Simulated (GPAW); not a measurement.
Wanted: an ASE script for a GPAW 26.7.0 run.

| Property | Result |
| --- | --- |
| Task | single point |
| Functional | LDA |
| Potentials or basis | the program's PAW data sets (release 1.2.1) made for this functional |
| Cutoff | 450 eV |
| Basis | pw |
| k mesh | 6 × 6 × 4 |
| Occupations | fermi-dirac, width 0.05 eV |
| Spin | no spin polarisation |
| Maxiter | 120 |
| Convergence | default |

The system is CuCl.

```xyz
4
Lattice="3.9100 0.0000 0.0000 -1.9550 3.3862 0.0000 0.0000 0.0000 6.4200" Properties=species:S:1:pos:R:3 pbc="T T T"
Cu    1.9550    1.1287    3.2100
Cu    0.0000    2.2574    0.0000
Cl    1.9550    1.1287    5.6817
Cl    0.0000    2.2574    2.4717
```

These files were run (other wordings do the same):

run.py

```python
from ase import Atoms
from ase.dft.bandgap import bandgap
from ase.io import write
from ase.units import GPa
from gpaw import GPAW, PW

atoms = Atoms(['Cu', 'Cu', 'Cl', 'Cl'],
              cell=[[3.91, 0.0, 0.0],
                    [-1.955, 3.3861593288, 0.0],
                    [0.0, 0.0, 6.42]],
              scaled_positions=[[0.6666666667, 0.3333333333, 0.5],
                                [0.3333333333, 0.6666666667, 0.0],
                                [0.6666666667, 0.3333333333, 0.885],
                                [0.3333333333, 0.6666666667, 0.385]],
              pbc=True)

calc = GPAW(mode=PW(450),
            xc='LDA',
            kpts={'size': (6, 6, 4), 'gamma': True},
            occupations={'name': 'fermi-dirac', 'width': 0.05},
            nbands=34,
            maxiter=120,
            txt='gpaw.txt')
atoms.calc = calc
energy = atoms.get_potential_energy()
forces = atoms.get_forces()
stress = atoms.get_stress()
calc.write('gs.gpw')
write('result.traj', atoms)
print(f'Energy: {energy:.6f} eV')
print('Forces (eV/A):')
print(forces.round(4))
print('Stress (GPa):', (stress / GPa).round(3))
print('Fermi level:', round(calc.get_fermi_level(), 4), 'eV')
print(f'Gap: {bandgap(calc)[0]:.4f} eV, direct: {bandgap(calc, direct=True)[0]:.4f} eV')
```

Potentials or basis: the program's PAW data sets (release 1.2.1) made for this functional, pw.

The run is started by

```console
$ OMP_NUM_THREADS=1 python run.py
```

It gave:

The pressure is -9.7 GPa, the largest force is 0.021 eV/Å and the band gap on the k mesh is 0.30 eV, direct.

Caveat: with these Cu and Au data sets, volumes or pressures lay over 1.5 % or 2 GPa off other programs in two to four cells of ten; the cutoff is short for stress and forces, so pressures can be off by a GPa or more.

It took 27 s on 1 thread of Arm Neoverse V1, on a shared host, peak memory 0.17 GiB.
